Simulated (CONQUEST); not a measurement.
InAgSe2 under changes of volume

One of the cells (27.051 Å³/atom); the others are scaled copies at fixed shape and fractional positions:

```
In Ag Se
1.0
     6.09000    0.00000    0.00000
     0.00000    6.09000    0.00000
     0.00000    0.00000   11.67000
In Ag Se
4 4 8
Direct
  0.00000 0.50000 0.75000
  0.50000 0.00000 0.25000
  0.00000 0.00000 0.50000
  0.50000 0.50000 0.00000
  0.00000 0.50000 0.25000
  0.50000 0.00000 0.75000
  0.00000 0.00000 0.00000
  0.50000 0.50000 0.50000
  0.25000 0.75000 0.37500
  0.75000 0.25000 0.87500
  0.25000 0.25000 0.62500
  0.75000 0.75000 0.12500
  0.25000 0.75000 0.87500
  0.75000 0.25000 0.37500
  0.25000 0.25000 0.12500
  0.75000 0.75000 0.62500
```

- Program: CONQUEST 1.3
- Functional: PBE
- Potentials or basis: PseudoDojo NC PBE, DZP, grid of 60 × 60 × 120 points
- k mesh: 4 × 4 × 2
- Occupations: fermi-dirac, width 0.05 eV
- Spin: no spin polarisation

```csv
volume (Å³/atom),energy over the lowest point (meV/atom),pressure (GPa),largest force (eV/Å)
25.428,97.04,9.4,0.007
25.969,68.43,7.6,0.027
26.510,45.80,5.9,0.062
27.051,27.94,4.6,0.098
27.592,14.77,3.2,0.125
28.133,?,?,?
28.674,0.00,1.1,0.181
```

**Question.** What does the run at 28.133 Å³/atom give?

**Answer.** Energy over the lowest point 5.68 meV/atom; pressure 2.2 GPa; largest force 0.153 eV/Å.

Worked out: A Birch-Murnaghan fit of order 3 (a polynomial in V^(-2/3)) to the other rows has its minimum at 29.40 Å³/atom, just outside them, with B0 = V·E''(V) = 44 GPa and B' = 5.3 at fixed shape and positions, which overstates the stiffness. It gives 5.59 meV/atom at 28.133 Å³/atom, against the run's 5.68, and -dE/dV = 2.2 GPa, against 2.2.

Energies are extrapolated to zero smearing.

Caveats: the cell's inner coordinates are idealised or old, which leaves forces on the atoms; the basis of atomic orbitals isn't converged, which shifts pressures, moduli and gaps.

Run times: 7 timed runs behind this (PBE equation of state) took 6.5 to 8.7 min of wall time each (median 8 min), on one thread of AMD EPYC (Zen 3). Launch command: `OMP_NUM_THREADS=1 Conquest`. The hosts were shared with other jobs, which can slow a run.
